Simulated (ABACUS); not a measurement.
A run of ABACUS 3.10.1 is set up as follows.

Contents of INPUT:

```
INPUT_PARAMETERS
suffix              HgS
calculation         scf
basis_type          lcao
pseudo_dir          ./
orbital_dir         ./
symmetry            1
dft_functional      pbe
ecutwfc             100
pseudo_rcut         10
nspin               1
nbands              17
ks_solver           genelpa
smearing_method     fd
smearing_sigma      0.00367493
scf_thr             1e-07
scf_nmax            100
mixing_type         broyden
mixing_beta         0.7
cal_force           1
cal_stress          1
out_mul             1
out_chg             1
out_pot             2
out_elf             1
```

The input STRU:

```
ATOMIC_SPECIES
Hg 200.5920 Hg.upf
S 32.0600 S.upf

NUMERICAL_ORBITAL
Hg_confined-atom_7au_3s2p2d1f.orb
S_confined-atom_7au_2s2p1d.orb

LATTICE_CONSTANT
1.8897261246

LATTICE_VECTORS
0.0000000000 2.9258500000 2.9258500000
2.9258500000 0.0000000000 2.9258500000
2.9258500000 2.9258500000 0.0000000000

ATOMIC_POSITIONS
Direct

Hg
0.0
1
0.0000000000 0.0000000000 0.0000000000 1 1 1

S
0.0
1
0.7500000000 0.7500000000 0.7500000000 1 1 1
```

Contents of KPT:

```
K_POINTS
0
Gamma
8 8 8 0 0 0
```

Potentials or basis: PseudoDojo NC SR 0.4.1 PBE standard, DZP LCAO (the cutoffs set its grid).

Command:

```bash
$ OMP_NUM_THREADS=1 mpirun -np 4 abacus > log
```

Estimate the band gap on the k mesh.

none (metal or under the smearing width).

Estimate the pressure.

5.0 GPa.

Estimate the Mulliken charges.

Hg +0.44; S -0.44 e.

Caveat: the atomic orbitals were generated for these runs and aren't a published set; the basis of atomic orbitals isn't converged, which shifts pressures, moduli and gaps. Spin-orbit coupling is left out, which matters for the levels of Hg.

Time and hardware: the PBE single point behind this (2 atoms in its input) took 4 s (wall time) on 4 MPI ranks of AMD EPYC 9B14 (Zen 4). The host was shared, so the time is rough.
